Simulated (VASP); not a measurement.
CaSb2: relaxation of cell and atoms with LDA

The system is CaSb2.

```
CELL_PARAMETERS angstrom
4.69673 0.00000 0.00000
0.00000 4.27080 0.00000
-2.02930 0.00000 8.76930
ATOMIC_POSITIONS crystal
Ca 0.40929 0.25000 0.28778
Ca 0.59071 0.75000 0.71222
Sb 0.80039 0.25000 0.01947
Sb 0.19961 0.75000 0.98053
Sb 0.04999 0.25000 0.61697
Sb 0.95001 0.75000 0.38303
```

The cell is a database's computed one.

| Property | Result |
| --- | --- |
| Program | VASP 6.6.1 |
| Task | relaxation of cell and atoms |
| Functional | LDA |
| Potentials or basis | VASP PAW LDA potentials, release 64 (Ca_sv, Sb) |
| Cutoff | 600 eV |
| k mesh | 8 × 8 × 4 |
| Occupations | gaussian, width 0.03 eV |
| Spin | no spin polarisation |
| Further INCAR settings | ALGO = Normal; EDIFF = 1e-06; IBRION = 2; EDIFFG = -0.01; NSW = 90; ISIF = 3 |

```
Relaxed volume                         : 26.30 Å³/atom
Relaxed cell                           : a = 4.543 Å, b = 4.202 Å, c = 8.577 Å, α = 90.00°, β = 105.48°, γ = 90.00°
Space group after relaxing (to 0.05 Å) : Cmcm (No. 63)
Energy gained by relaxing              : 43.8 meV/atom
Ionic steps                            : 18
Pressure after relaxing                : 0.0 GPa
Largest force after relaxing           : 0.009 eV/Å
Band gap on the k mesh                 : none (metal or under the smearing width)
```

Forces on the atoms (eV/Å):
```
Ca  -0.006  0.000  0.004
Ca   0.006  0.000 -0.004
Sb   0.005  0.000  0.007
Sb  -0.005  0.000 -0.007
Sb  -0.003  0.000 -0.007
Sb   0.003  0.000  0.007
```

Step by step:
```tsv
step	energy change (eV)	largest force (eV/Å)	pressure (GPa)	volume (Å³)
1	0.0000	0.1984	-3.27	175.90
2	-0.1380	0.6139	0.79	161.13
3	-0.1415	0.5551	0.17	162.99
4	-0.1836	0.3809	0.19	161.36
5	-0.2196	0.2533	0.51	158.14
6	-0.2207	0.2571	0.63	157.46
7	-0.2400	0.1491	-0.53	160.12
8	-0.2402	0.1390	-0.63	160.38
9	-0.2546	0.0626	-0.14	158.65
10	-0.2555	0.0560	0.04	158.07
11	-0.2575	0.0419	0.02	158.03
12	-0.2586	0.0467	-0.01	157.97
13	-0.2597	0.0414	0.00	157.88
14	-0.2598	0.0456	0.00	157.84
15	-0.2608	0.0307	0.01	157.79
16	-0.2617	0.0521	0.02	157.67
17	-0.2625	0.0242	0.02	157.76
18	-0.2626	0.0085	0.02	157.81
```

Final structure:
```cif
data_structure
_symmetry_space_group_name_H-M 'P 1'
_symmetry_Int_Tables_number 1
_cell_length_a 4.5430
_cell_length_b 4.2024
_cell_length_c 8.5774
_cell_angle_alpha 90.000
_cell_angle_beta 105.484
_cell_angle_gamma 90.000
_cell_volume 157.81
loop_
_atom_site_label
_atom_site_type_symbol
_atom_site_fract_x
_atom_site_fract_y
_atom_site_fract_z
_atom_site_occupancy
Ca1 Ca 0.39618 0.25000 0.29398 1
Ca2 Ca 0.60382 0.75000 0.70602 1
Sb1 Sb 0.75509 0.25000 0.01202 1
Sb2 Sb 0.24491 0.75000 0.98798 1
Sb3 Sb 0.06375 0.25000 0.62531 1
Sb4 Sb 0.93625 0.75000 0.37469 1
```

Levels at points of the mesh, in eV from the Fermi level:
| k point | band 18 | band 19 | band 20 | band 21 | band 22 | band 23 |
| --- | --- | --- | --- | --- | --- | --- |
| (0.00, 0.00, 0.00) | -2.04 | -0.65 | 0.49 | 0.69 | 1.18 | 1.74 |
| (0.50, 0.00, 0.00) | -0.93 | -0.49 | -0.41 | 0.05 | 0.68 | 0.94 |
| (0.00, 0.50, 0.00) | -0.82 | -0.74 | -0.74 | -0.34 | -0.34 | 0.26 |
| (0.50, 0.50, 0.00) | -2.80 | -1.64 | -1.64 | 1.45 | 1.45 | 2.60 |
| (0.00, 0.00, 0.50) | -0.98 | -0.60 | 0.33 | 0.81 | 0.99 | 1.56 |
| (0.50, 0.00, 0.50) | -0.89 | -0.48 | -0.46 | 0.04 | 0.68 | 0.95 |
| (0.00, 0.50, 0.50) | -1.80 | -0.98 | -0.98 | -0.68 | -0.68 | 2.15 |
| (0.50, 0.50, 0.50) | -2.79 | -1.62 | -1.62 | 1.45 | 1.45 | 2.58 |

It took 26 min on 2 MPI ranks on Intel(R) Xeon(R) Platinum 8488C (Sapphire Rapids), on a shared host, peak memory 0.57 GiB a rank.

The run has no spin-orbit coupling, so splittings on Sb are missing.
